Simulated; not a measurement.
The system is LaSi3Ir.

```xyz
5
Lattice="-2.1390 2.1390 4.9150 2.1390 -2.1390 4.9150 2.1390 2.1390 -4.9150" Properties=species:S:1:pos:R:3 pbc="T T T"
Ir    0.0000    0.0000    6.4416
La    0.0000    0.0000    0.0000
Si    0.0000    0.0000    4.0421
Si    2.1390    0.0000    2.5705
Si    0.0000    2.1390    2.5705
```

* Program: an electronic-structure code
* Task: relaxation of cell and atoms
* Functional: BLYP
* Potentials or basis: built-in PAW
* Cutoff: 420 eV (not typed: the program's choice for these potentials)
* k mesh: 9 × 9 × 9
* Occupations: fermi-dirac, width 0.05 eV
* Spin: no spin polarisation

At the start: volume 17.99 Å³/atom.

Task: How do energy, volume and symmetry change on relaxing?

Result: It ends after 6 steps and the volume is 19.33 Å³/atom (+7.5 %); space group I4mm (No. 107, to 0.05 Å).

The path:
```csv
step,energy change (eV),largest force (eV/Å),volume (Å³)
1,0.0000,0.4294,89.95
2,-0.1611,0.3176,98.23
3,-0.1757,0.1324,96.84
4,-0.1771,0.0535,96.54
5,-0.1773,0.0049,96.66
6,-0.1790,0.0050,96.66
```

Final structure:
```yaml
crystal:
  lattice:
    - [-2.19416, 2.19416, 5.01917]
    - [2.19416, -2.19416, 5.01917]
    - [2.19416, 2.19416, -5.01917]
  atoms:
    - { symbol: Ir, position: [0.65566, 0.65566, 0.00000] }
    - { symbol: La, position: [0.99726, 0.99726, 0.00000] }
    - { symbol: Si, position: [0.41414, 0.41414, 0.00000] }
    - { symbol: Si, position: [0.26122, 0.76122, 0.50000] }
    - { symbol: Si, position: [0.76122, 0.26122, 0.50000] }
```

Caveat: the plane-wave basis is chosen anew once the cell has moved, so the energies of steps on either side of that aren't comparable; the PAW data sets come from PBE, with cores solved anew for the run's functional, which leaves a small shift of forces and pressure.

Run time: the BLYP cell relaxation behind this (5 atoms in its input) took 38 s of wall time on 2 threads of Intel Xeon 6975P-C (Granite Rapids), with a peak memory of 0.56 GiB. Launch command: `dft run input.yaml --threads 2 --pin off --max-ram 5632MiB --backend cpu --events-out ev --progress --plain --runs-dir out`. The host was shared, and the program was a development build.
